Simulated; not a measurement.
**One structure, 3 elements: NiTe2, Te2Pd, Te2Pt**

Plane-wave DFT with scalar-relativistic PAW potentials, cutoff 420 eV, Γ-centred meshes chosen by cell and gap, Gaussian smearing with energies taken to zero width. Every cell was relaxed (cell and atoms) in a run of its own, within the symmetry of its start. Functional: PBEsol.

All members share space group P-3m1 and the same sites; only the element on one set of sites changes (Ni, Pd, Pt). Members needn't be the stable form of their composition. Energies over the elements, where given, are against the elements' standard states in the same functional (H₂, N₂, O₂ and halogens uncorrected, Hg as a solid). The first member:

Space group P-3m1 (No. 164). a = 3.828 Å, b = 3.828 Å, c = 5.159 Å, α = 90.00°, β = 90.00°, γ = 120.00°
```json
{"atom": "Ni", "site": "1a", "symmetry": "-3m.", "x": "0.0000", "y": "0.0000", "z": "0.0000"}
{"atom": "Te", "site": "2d", "symmetry": "3m.", "x": "0.3333", "y": "0.6667", "z": "0.2514"}
```

| compound | V (Å³/atom) | a (Å) | c (Å) | energy over elements (eV/atom) |
| --- | --- | --- | --- | --- |
| NiTe2 | 21.82 | 3.828 | 5.159 | -0.261 |
| Te2Pt | 24.26 | 4.045 | 5.137 | -0.409 |

Task: Predict the member with Pd.

Result: V (Å³/atom) 23.87, a (Å) 4.040, c (Å) 5.067, energy over elements (eV/atom) -0.367. Interpolating linearly in period between Ni and Pt would give 23.04 Å³/atom (3.5 % too small), with -0.335 eV/atom over the elements. Over the whole series the volume grows at each step down the group; all are metallic on the mesh; binding against the elements strengthens. Pt is hardly larger than Pd here (24.26 against 23.87 Å³/atom), as one expects from the lanthanide contraction and relativistic shrinking of 6s.

Spin-orbit coupling is left out, which matters for the bands of heavy elements. Spin polarisation was left out, and a magnetic state may lie lower.

Timing: 7 timed runs behind this took 1.6 s to 3.6 min of wall time each (median 17 s), on 1 to 4 threads of various Arm Neoverse and Intel Xeon processors (where recorded). Launch command of the longest: `dft run input.yaml --threads 1 --pin off --max-ram 2560MiB --backend cpu --events-out ev --progress --plain --runs-dir out`. Some hosts were shared, so the times are rough. The program was a development build.
